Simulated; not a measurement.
Method: DFT PBE, scalar-relativistic, plane waves, PAW. Settings: cutoff 420 eV, Γ-centred meshes spaced at most about 0.3 Å⁻¹, and about 0.25 Å⁻¹ or finer for metals (2π included), Gaussian smearing. No spin polarisation.

Each guess is relaxed in cell and atoms at zero pressure, on a coarse mesh first where it starts far from rest and then on a converged one. The steps can't lower the symmetry of the start, but it can rise. Energies are static (0 K, no zero-point motion).

This guess for CaBi2 isn't its lowest structure:

```cif
data_structure
_symmetry_space_group_name_H-M 'I4/mmm'
_symmetry_Int_Tables_number 139
_cell_length_a 4.7091
_cell_length_b 4.7091
_cell_length_c 6.2930
_cell_angle_alpha 90.000
_cell_angle_beta 90.000
_cell_angle_gamma 90.000
_cell_volume 139.55
loop_
_atom_site_label
_atom_site_type_symbol
_atom_site_symmetry_multiplicity
_atom_site_Wyckoff_symbol
_atom_site_fract_x
_atom_site_fract_y
_atom_site_fract_z
_atom_site_occupancy
Ca1 Ca 2 a 0.00000 0.00000 0.00000 1
Bi1 Bi 4 d 0.00000 0.50000 0.25000 1
```

Question: Where does the relaxation end?

Answer: I4/mmm at 23.3 Å³/atom → I4/mmm at 36.6 Å³/atom. Conventional cell: a = 5.864 Å, c = 6.394 Å. Ca has 8 Bi at 3.34 Å; around Bi lie 2 Bi at 3.20 Å, 4 Ca at 3.34 Å and 4 Bi at 4.15 Å.

```
Ca Bi
1.0
    -2.93212    2.93212    3.19678
     2.93212   -2.93212    3.19678
     2.93212    2.93212   -3.19678
Ca Bi
1 2
Direct
  0.00000 0.00000 0.00000
  0.75000 0.25000 0.50000
  0.25000 0.75000 0.50000
```

Question: Compare it with the lowest CaBi2 structure at this level.

Answer: It lies 241 meV/atom above the lowest of the 5 forms computed, a structure that the Crystallography Open Database (COD) lists. Space group Cmcm (No. 63), orthorhombic, a = 4.808 Å, b = 17.234 Å, c = 4.569 Å. Ca has 10 Bi at 3.37–3.71 Å and 2 Ca at 4.10 Å; around Bi on its first site lie 2 Bi at 3.21 Å, 4 Ca at 3.37 Å, 2 Ca at 3.71 Å, 2 Bi at 3.81 Å and 2 Bi at 4.09 Å; Bi on its second site is surrounded by 4 Bi at 3.33 Å, 4 Ca at 3.45–3.56 Å, 2 Bi at 3.81 Å and 2 Bi at 4.09 Å. That form has 31.6 Å³/atom and no gap on its mesh, nor has the guess's end. Counting all near atoms (those within 1.25 times the shortest distance at each site; a plus sign parts nearer from farther groups; a slash parts the counts of unlike sites), the guess's end has Ca 8, Bi 6 and the lowest form has Ca 10+2, Bi 6+4/12.

These runs have no spin–orbit coupling, which can matter for Bi. Some candidate types were left out of the draw beforehand, so a known form may be missing.
